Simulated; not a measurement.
## ZrIr: pressure and energy less free atoms against volume scale

Periodic Kohn-Sham DFT of a crystal at fixed atoms, scaled to volume_scale times the given cell; pressure positive in compression, energy less spherical unpolarised free atoms, largest_vzz the field gradient of largest size among the nuclei. The results are calculated, by an electronic-structure code.

The cell before it is scaled or strained (space group Pm-3m, No. 221):
```
cell vectors (Å)
   3.3180     0.0000     0.0000
   0.0000     3.3180     0.0000
   0.0000     0.0000     3.3180
atoms (fractions of the cell vectors)
Zr  0.50000  0.50000  0.50000
Ir  0.00000  0.00000  0.00000
```

Settings of every row: method all-electron LAPW; functional PBE; relativity scalar; k mesh 12x12x12; filling fermi-dirac; smearing width 0.03 eV; basis error target 0.5 meV/atom; nucleus gaussian.

Atom start moment: 0 on all atoms.

Limits: no spin-orbit coupling on heavy atoms.

| row | volume scale | V (Å³/atom) | pressure (GPa) | energy less free atoms (eV/atom) |
| --- | --- | --- | --- | --- |
| 1 | 0.96 | 17.534 | 5.752 | -9.0435 |
| 2 | 0.98 | 17.899 | ? | ? |
| 3 | 1 | 18.264 | -2.279 | -9.0508 |
| 4 | 1.02 | 18.629 | -5.696 | -9.0416 |
| 5 | 1.04 | 18.995 | -8.762 | -9.0251 |

Question: what pressure and energy less free atoms should row 2 give?

Worked fit of pressure. Take u = (V_r/V)^(2/3) − 1 with V_r = 18.447 Å³ an atom, which is twice the finite (Eulerian) strain; such expansions in the strain, on which the Birch-Murnaghan equation of state is built, carry the rest volume and the bulk modulus. The shown rows have u = 0.03442, 0.00667, -0.00652, -0.01933. Least squares give pressure = −4.0392 + 258.778 × u + 746.34 × u² GPa; a straight line predicts inner rows, each left out in turn, worse (root mean square 0.33 against 0.0026 GPa). The rows lie off it by 0.000, 0.001, -0.001, 0.001. The pressure vanishes at u = 0.0150, or V = 18.04 Å³ an atom, and there the bulk modulus at fixed shape and fractions is B = −V dP/dV = (2/3)(1 + u) dP/du = 190 GPa. The withheld row has u = 0.02031, so the fit gives −4.0392 + 258.778 × (0.02031) + 746.34 × (0.02031)² = 1.524 GPa.

The calculation gave 1.523 GPa. The fit lies 0.001 GPa (0.0069 % of the column's range) above it, one unit of the last digit.

Worked fit of energy less free atoms. Take u = (V_r/V)^(2/3) − 1 with V_r = 18.447 Å³ an atom, which is twice the finite (Eulerian) strain; such expansions in the strain, on which the Birch-Murnaghan equation of state is built, carry the rest volume and the bulk modulus. The shown rows have u = 0.03442, 0.00667, -0.00652, -0.01933. Least squares give energy less free atoms = −9.04717 − 0.6935 × u + 23.238 × u² eV/atom; a straight line predicts inner rows, each left out in turn, worse (root mean square 0.01 against 0.00012 eV/atom). The rows lie off it by 0.0000, 0.0000, 0.0001, 0.0000. Its lowest point lies at u = 0.0149, or V = 18.04 Å³ an atom, and the curvature there gives the bulk modulus at fixed shape and fractions, B = (4/9)(1 + u)² E″(u)/V = 189 GPa. The withheld row has u = 0.02031, so the fit gives −9.04717 − 0.6935 × (0.02031) + 23.238 × (0.02031)² = -9.0517 eV/atom.

The calculation gave -9.0517 eV/atom. The fit meets it to the printed digit.

Timing: 5 timed runs behind this (inputs of 2 atoms) needed 65 to 83 s of wall time each (median 72 s), on one thread (processor not recorded). The program was a development build.
